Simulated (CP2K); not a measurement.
# ZrC: equation of state with LDA

The system is ZrC.

```xyz
2
Lattice="3.3446 0.0000 0.0000 1.6723 2.8965 0.0000 1.6723 0.9655 2.7309" Properties=species:S:1:pos:R:3 pbc="T T T"
Zr    3.3446    1.9310    1.3654
C     0.0000    0.0000    0.0000
```

```yaml
Program: CP2K 2026.2
Task: equation of state
Functional: LDA
Potentials_or_basis: GTH_POTENTIALS Zr GTH-PADE-q12, C GTH-PADE-q4; TZVP-MOLOPT-PBE-GTH basis
Density_cutoff: 6123 eV
k_mesh: 10 × 10 × 10
Occupations: fermi-dirac, width 0.1 eV
Spin: no spin polarisation
SCF_solver: diagonalisation with k points
Quickstep_method: GPW
EPS_DEFAULT: 1.0E-9
EPS_SCF: 1.0E-6
MAX_SCF: 100
SCF_GUESS: ATOMIC
k_points_reduced_by_the_point_group: yes
Mesh_centred_on_Gamma: yes
CHOLESKY: OFF
EPS_EIGVAL: 1.0E-7
MIXING_METHOD: BROYDEN_MIXING
MIXING_ALPHA: 0.4
NBUFFER: 8
NGRIDS: 4
Basis_sets: Zr TZVP-MOLOPT-PBE-GTH-q12, C TZVP-MOLOPT-PBE-GTH-q4
Potentials: Zr GTH-PADE-q12 of GTH_POTENTIALS, C GTH-PADE-q4 of GTH_POTENTIALS
ADDED_MOS: "[13]"
REL_CUTOFF_Ry: 60 Ry
MIXING_BETA_1/bohr: 1.5 1/bohr
CUTOFF_of_the_grids: 450 Ry
```

* Equilibrium volume: 12.47 Å³/atom (rough: see the caveat)
* Bulk modulus: 248 GPa (rough)

Energy against volume, from the lowest point:
```
volume (Å³/atom)  energy (meV/atom)
          12.434               0.00
          12.699               3.00
          12.963              13.91
          13.228              31.93
          13.493              56.34
          13.757              86.49
          14.022             121.80
```

All runs of the series together: 21 min on 1 thread of AMD EPYC 7R43 64-Core Processor (Zen 3), with other jobs on the host.

Caveat: the minimum lies near or beyond the end of the volumes run; the basis of atomic orbitals isn't converged, which shifts pressures, moduli and gaps.
